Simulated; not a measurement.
Runs of the program on SrSnP. The structure is tetragonal, space group P4/nmm (No. 129). Conventional cell: a = 4.381 Å, b = 4.381 Å, c = 8.982 Å, α = 90.00°, β = 90.00°, γ = 90.00°. Sn (site symmetry 4mm) has 1 P at 2.46 Å as nearest neighbours. Sr (site symmetry 4mm) is surrounded by 5 P at 3.07 to 3.10 Å and 1 Sn at 3.46 Å. Around P (site symmetry 4mm) lie 1 Sn at 2.46 Å. The cell is a database's computed one.

```tsv
level	gap on the mesh (eV)	pressure (GPa)	relaxed volume (Å³/atom)
r2SCAN+D4	none	0.0	28.38
r2SCAN+D3(BJ)	none	0.0	(b)
r2SCAN	none	0.0	28.69
r2SCAN+rVV10	none	0.0	28.26
r2SCAN+D3(BJ)-ATM	none	0.0	(a)
```

Alike in all rows: task relaxation of cell and atoms; potentials or basis built-in PAW; no spin polarisation; cell relaxed; k mesh 6 × 6 × 3; cutoff (eV) 500; smearing fermi-dirac 0.05 eV.

Q: Fill in the values left out.

A: (a) 28.24; (b) 28.14.

Caveats: the plane-wave basis is chosen anew once the cell has moved, so the energies of steps on either side of that aren't comparable; the PAW data sets come from PBE, with cores solved anew for the run's functional, which leaves a small shift of forces and pressure; pairwise dispersion overbinds metals, which lowers pressure and volume (some runs); the dispersion damping was fitted for another functional or another form of the correction (some runs).

A k mesh can miss the band edges, and the runs leave out spin-orbit coupling on Sn, Sr.

A gap of «none» marks a metal or a gap under the smearing width.

Cost: 5 timed runs behind this (inputs of 6 atoms) needed 16 to 36 s of wall time each (median 17 s), on 2 threads of AMD EPYC 9R45 (Zen 5). For example: r2SCAN cell relaxation, 16 s; r2SCAN+D3(BJ) cell relaxation, 17 s; r2SCAN+D4 cell relaxation, 18 s. Each time covers all that its run computed. The hosts were shared, so the times are rough. The program was a development build.
